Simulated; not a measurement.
A plane-wave DFT run (scalar-relativistic PAW potentials unless the input names others): input and command.

```yaml
crystal:
  lattice:
    - [2.5670141477, 0.0, 0.0]
    - [-1.2835070738, 2.2230994638, 0.0]
    - [0.0, 0.0, 8.3854650344]
  atoms:
    - { symbol: Cu, position: [0.0, 0.0, 0.0] }
    - { symbol: Cu, position: [0.3333333333, 0.6666666667, 0.25] }
    - { symbol: Cu, position: [0.0, 0.0, 0.5] }
    - { symbol: Cu, position: [0.6666666667, 0.3333333333, 0.75] }
basis:
  ecutwfc: 420
kpoints:
  mp_grid: { grid: [18, 18, 6] }
hamiltonian:
  xc: pbe
scf:
  occupations: { method: gaussian, width: 0.1 }
  convergence: { dr2_threshold: 0.0 }
  max_iter: 75
output:
  forces: true
  eigenvalues: true
  stress: true
```

```bash
dft run input.yaml --threads 1 --pin off --max-ram 2560MiB --backend cpu --events-out ev --progress --plain --runs-dir out
```

Task: What will the program do with this input?

Result: The program refuses it, because of an SCF threshold below what rounding errors let most runs reach (scf.convergence.dr2_threshold: not typed → 0.0). Without that key it is accepted.

Abridged log:
```
Error: invalid value for `scf.convergence.dr2_threshold`: must be finite and > 0; got 0 eV
```